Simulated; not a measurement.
Input and command of a calculation (plane waves; scalar-relativistic PAW potentials unless the input names others):

```yaml
crystal:
  lattice:
    - [3.4536138013, 0.0, 0.0970465478]
    - [-1.7268069007, 2.9909172868, -0.0485232739]
    - [0.44614651, 0.0, 15.8771]
  atoms:
    - { symbol: In, position: [0.6666666667, 0.3333333333, 0.590021] }
    - { symbol: In, position: [0.6666666667, 0.3333333333, 0.409979] }
    - { symbol: O, position: [0.0, 0.0, 0.639867] }
    - { symbol: O, position: [0.0, 0.0, 0.360133] }
basis:
  ecutwfc: "25.7 Ry"
kpoints:
  mp_grid: { grid: [12, 12, 2] }
hamiltonian:
  xc: lda
scf:
  occupations: { method: gaussian, width: 0.05 }
output:
  forces: true
  eigenvalues: true
  stress: true
```

```bash
dft run input.yaml --threads 1 --pin off --max-ram 2560MiB --backend cpu --events-out ev --progress --plain --runs-dir out
```

Abridged log:
```
Warning: basis.ecutwfc = 349.66631326 eV is below the records' recommended 420 eV, and the density's cutoff is lower with it unless basis.ecutrho_ratio is high enough to keep the records' density cutoff: compare with a run at a higher cutoff
Basis set: ecut = 349.66631326 eV, 2403 PW (Γ)
Bands: 23, of which v1, the nominal top of the filled ones, is band 19 counted from 1 (18 counted from 0)
Symmetry: 2 space group operations
k-points: 86 of 288 (time reversal used)
SCF iter   1: F=—  HF=-12023.800174 eV  |F-HF|=—  |Δ(HF+E_count)|=         —  Δρ=1.65e-2  dr2=4.66e-1  ethr=1.77e-3  ⟨swp⟩=7.3  Hψ=10945  notcnv=0
SCF iter   2: F=—  HF=-12023.738615 eV  |F-HF|=—  |Δ(HF+E_count)|=   6.16e-2  Δρ=1.07e-2  dr2=1.74e-1  ethr=1.23e-3  ⟨swp⟩=2.3  Hψ=4669  notcnv=0
SCF iter   3: F=—  HF=-12023.702780 eV  |F-HF|=—  |Δ(HF+E_count)|=   3.58e-2  Δρ=1.66e-3  dr2=2.59e-3  ethr=4.57e-4  ⟨swp⟩=2.1  Hψ=2855  notcnv=0
SCF iter   4: F=—  HF=-12023.702845 eV  |F-HF|=—  |Δ(HF+E_count)|=   6.50e-5  Δρ=4.25e-4  dr2=1.51e-4  ethr=6.81e-6  ⟨swp⟩=2.0  Hψ=3881  notcnv=0
SCF iter   5: F=—  HF=-12023.702958 eV  |F-HF|=—  |Δ(HF+E_count)|=   1.13e-4  Δρ=1.25e-4  dr2=1.97e-5  ethr=3.97e-7  ⟨swp⟩=2.2  Hψ=3767  notcnv=0
SCF iter   6: F=—  HF=-12023.702954 eV  |F-HF|=—  |Δ(HF+E_count)|=   3.72e-6  Δρ=3.20e-5  dr2=9.50e-7  ethr=5.18e-8  ⟨swp⟩=3.0  Hψ=3665  notcnv=0
SCF iter   7: F=-12023.702954 eV  HF=-12023.702954 eV  |F-HF|=1.54e-8  |Δ(HF+E_count)|=   1.26e-7  Δρ=4.72e-6  dr2=4.24e-8  ethr=2.63e-10  ⟨swp⟩=8.2  Hψ=10738  notcnv=0
SCF 1 converged in 7 iterations: F = -12023.702954 eV  dr2 = 4.24e-8
SCF converged after 7 iterations
Free energy (F): -12023.702954 eV
Harris-Foulkes:  -12023.702954 eV  (|F-HF|=1.54e-8)
Internal energy: -12023.702954 eV  (E = F + TS)
E sigma→0 (E₀):  -12023.702954 eV
Entropy (-TS):    0.000000 eV ( 0.000 meV/atom)
Fermi energy:    -0.720025 eV
--- Forces (eV/Å), atoms counted from 1 ---
  atom   1  In     0.27095729     0.03061637     0.18239057
  atom   2  In    -0.27095729     0.03061637    -0.18239057
  atom   3  O     -0.36439414    -0.03061666    -0.56380231
  atom   4  O      0.36439414    -0.03061666     0.56380231
--- Stress (GPa, compression-positive) ---
       -3.538390       0.000000      -0.924497
        0.000000      -3.590233       0.000000
       -0.924498       0.000000      -1.963836
  P = ⅓ Tr σ = -3.0308 GPa (-30.308 kbar)
```

Apart from outputs and empty bands, the input differs from a reference run on usual settings in basis.ecutwfc: 420 → "25.7 Ry"; scf.occupations.width: 0.03 → 0.05. The reference, at the same geometry (not necessarily relaxed), gave pressure -3.02 GPa, largest force 0.670 eV/Å, gap on the mesh 0.28 eV. This run converged in 7 SCF iterations (reference: 7) with an energy at zero smearing 56.08 meV/atom above the reference's, pressure -3.03 GPa, largest force 0.672 eV/Å, gap on the mesh 0.27 eV. Its cutoff is looser than usual, and the result moved.

The run took 18 s on 1 thread of Intel(R) Xeon(R) Processor @ 2.70GHz, with other jobs on the host, peak memory 0.47 GiB.